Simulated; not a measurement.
Theory: DFT PBE, scalar-relativistic, plane waves, PAW. All cells share a 420 eV cutoff and Γ-centred k meshes spaced about 0.3 Å⁻¹ or finer (0.25 for metals, 2π included). Collinear spin where magnetic atoms keep a moment.

A is a structure of GdN on record, a cell as deposited in COD. B is the lowest cell that a search over 45 trial structures found, relaxed at this level.

A.

```
Gd N
1.0
     0.00000    2.49950    2.49950
     2.49950    0.00000    2.49950
     2.49950    2.49950    0.00000
Gd N
1 1
Direct
  0.00000 0.00000 0.00000
  0.50000 0.50000 0.50000
```

B.

```
Gd N
1.0
     0.00000    2.49199    2.49199
     2.49199    0.00000    2.49199
     2.49199    2.49199    0.00000
Gd N
1 1
Direct
  0.00000 0.00000 0.00000
  0.50000 0.50000 0.50000
```

Question: Relax A in the same way. Is it the structure of B, and which is lower?

Answer: A relaxes into the same structure; its volume changes by −0.9 % to 15.48 Å³/atom. A ends with ferromagnetic moments up to 6.9 μB, B has ferromagnetic moments up to 6.9 μB. The two are level, and the search found it.

The 4f shell of Gd is treated without a Hubbard U, which places its levels poorly. Some structure types and database cells were kept out of the candidates from the start, so a known form may be missing.

Timing: of two of the runs behind this (PBE cell relaxation; inputs of 2 atoms), the shorter took 50 s of wall time and the longer 6.6 min, on one thread of Intel Xeon Platinum 8259CL (Skylake/Cascade Lake). Launch command: `dft run input.yaml --threads 1 --pin off --max-ram 2560MiB --backend cpu --events-out ev --progress --plain --runs-dir out`. The hosts were shared with other jobs. The program was a development build.
